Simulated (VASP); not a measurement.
Runs of VASP 6.6.1 on Li3BrO. The structure is cubic, space group Pm-3m (No. 221). Conventional cell: a = 3.987 Å, b = 3.987 Å, c = 3.987 Å, α = 90.00°, β = 90.00°, γ = 90.00°. Li (site symmetry 4/mmm) has 2 O at 1.99 Å as nearest neighbours. Br (site symmetry m-3m) has 12 Li at 2.82 Å as nearest neighbours. O (site symmetry m-3m) has 6 Li at 1.99 Å as nearest neighbours. 

```csv
task,level,cell,cutoff (eV),k mesh for the DOS,occupations for the DOS,gap on the mesh (eV)
single point,PBE,"Pm-3m, 12.68 Å³/atom",520,-,-,4.39
single point,r2SCAN,"Pm-3m, 12.68 Å³/atom",520,-,-,5.06
relaxation of cell and atoms,PBE,relaxed,600,-,-,(a)
single point,r2SCAN,"level of theory: DFT r2SCAN, scalar-relativistic, plane waves, PAW, at the base's geometry",520,-,-,5.06
```

Alike in all rows: potentials or basis VASP PAW PBE potentials, release 64 (Li_sv, Br, O); no spin polarisation; k mesh 6 × 6 × 6; smearing gaussian 0.02 eV.

**Question.** Fill in the values left out.

**Answer.** (a) 4.40.

Caveats: the cutoff is under 1.25 times the usual one of these potentials, so pressure, stress and relaxed cells hold a basis-set (Pulay) error; the PAW data sets were made with another functional, which shifts forces and pressure a little (some runs).

A k mesh can miss the band edges, and the runs leave out spin-orbit coupling on Br.

Wall-clock times with 5 atoms in the input: PBE single point, 9.9 s; PBE cell relaxation, 21 s; r2SCAN single point (2 runs), 43 to 49 s each. They ran on one MPI rank of Intel Xeon 6975P-C (Granite Rapids). Launch command: `mpirun -np 1 vasp_std > vasp.out`. This isn't a like-for-like benchmark. The hosts were shared, so the times are rough.
